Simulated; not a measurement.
**Charge transition levels of the Cd on the Zn site in ZnS, term by term**

All numbers below come from DFT PBE, scalar-relativistic, plane waves, PAW. Run with 420 eV cutoff, 2×2×2 k-mesh, shifted by half a step, Gaussian smearing of 0.01 eV, collinear spin in charge +1, -1 alone.

Host crystal, relaxed:

```xyz
2
Lattice="0.0000 2.7212 2.7212 2.7212 0.0000 2.7212 2.7212 2.7212 0.0000" Properties=species:S:1:pos:R:3 pbc="T T T"
Zn    0.0000    0.0000    0.0000
S     1.3606    1.3606    1.3606
```

The Cd on the Zn site was set at (0.000, 0.000, 0.000) of the host cell, in a supercell of 32 sites (645 Å³), relaxed at fixed cell in each charge q, from a start with the atoms near it displaced at random. The host's Kohn–Sham gap is 2.02 eV and its static dielectric constant 9.4 (mean). For each charge: the supercell's free energy over the neutral one with q electrons exchanged at the valence band top, F(q) − F(0) + qE_v; the image-charge term; and the term that aligns the potential far from the defect with the host's.

```csv
q,F(q) − F(0) + qE_v (eV),image charge (eV),alignment (eV)
+1,0.097,0.257,0.119
0,0.000,0.000,0.000
-1,3.432,0.257,-0.312
```

Problem. Add the terms and find the levels between neighbouring charges, ε(q/q′) = [A(q′) − A(q)]/(q − q′), with and without the two corrections.

Solution. A(q): 0.473 eV for +1, 0.000 eV for 0, 3.377 eV for -1.
```json
{"level": "(+1/0)", "corrected (eV over E_v)": "-0.47", "uncorrected (eV)": "-0.10"}
{"level": "(0/-1)", "corrected (eV over E_v)": "3.38", "uncorrected (eV)": "3.43"}
```

As a check, a point charge in a simple cubic cell of this volume has q²αe²/(2εL) = 0.252 q² eV (e² = 14.40 eV Å, α = 2.837, L = 8.64 Å); the shape of the real cell can change it somewhat. The term grows as q², so it pushes donor levels down and acceptor levels up. The program doubts the alignment for q = +1, -1, so levels beside it are uncertain by about that term.

Problem. Which of these charges is lowest with the Fermi level at the valence band top, at mid-gap and at the conduction band bottom?

Solution. The line A(q) + qE_F that lies lowest gives the charge: 0 at E_F = 0.00 eV, 0 at E_F = 1.01 eV, 0 at E_F = 2.02 eV. (+1/0) and (0/-1) fall outside this Kohn–Sham gap, so the change of charge isn't reached within it; the real gap is usually wider and may hold a localised level, while a level that comes from a carrier in the host's bands only marks the band edge and moves with it. In charge +1, -1 the cell has partly filled levels, from a carrier spread over the host's bands, a defect level that the small cell broadens into a band, or a degenerate defect level, so the levels beside it are doubtful. In charge +1 the extra carrier may sit in the host's bands, sampled away from their edge; a term of -0.47 eV would put the level beside it at that edge (it also undoes corrections that don't apply to a spread carrier) and isn't included above. In charge -1 the extra carrier may sit in the host's bands, sampled away from their edge; a term of -1.36 eV would put the level beside it at that edge (it also undoes corrections that don't apply to a spread carrier) and isn't included above. Charges beyond those computed could lie lower near the band edges.

Problem. The neutral defect forms at 0.50 eV with atoms taken from and returned to the elements. What are the formation energies at those three Fermi levels, and what share of sites would hold the defect at 1200 K with E_F at mid-gap, if the host still stood at that temperature?

Solution. E_f = E_f(0) + A(q) + qE_F = 0.50, 0.50, 0.50 eV. In the dilute limit the share is exp(−E_f/k_BT) = exp(−0.496/0.1034) = 8.2×10⁻³, leaving out degeneracy and vibrational entropy. Both elements stand at their elemental potentials, a limit that the host or competing compounds often put out of reach. The small cell and the narrow Kohn–Sham gap leave errors of tenths of an eV or more, which change the share by orders of magnitude.

Time and hardware: 7 of the runs behind this (inputs of 2 to 32 atoms) took 10 s to 1.7 min of wall time each (median 25 s), on 1 to 10 threads of various Arm Neoverse and Intel Xeon processors (where recorded). For example: PBE single point, 16 s on 4 threads; PBE relaxation (3 runs), 51 s to 1.7 min each on 4 threads. Launch command of the longest: `dft run input.yaml --threads 4 --pin off --max-ram 10240MiB --backend cpu --events-out ev --progress --plain --runs-dir out`. This isn't a like-for-like benchmark. Some machines were shared, and the program was a development build.
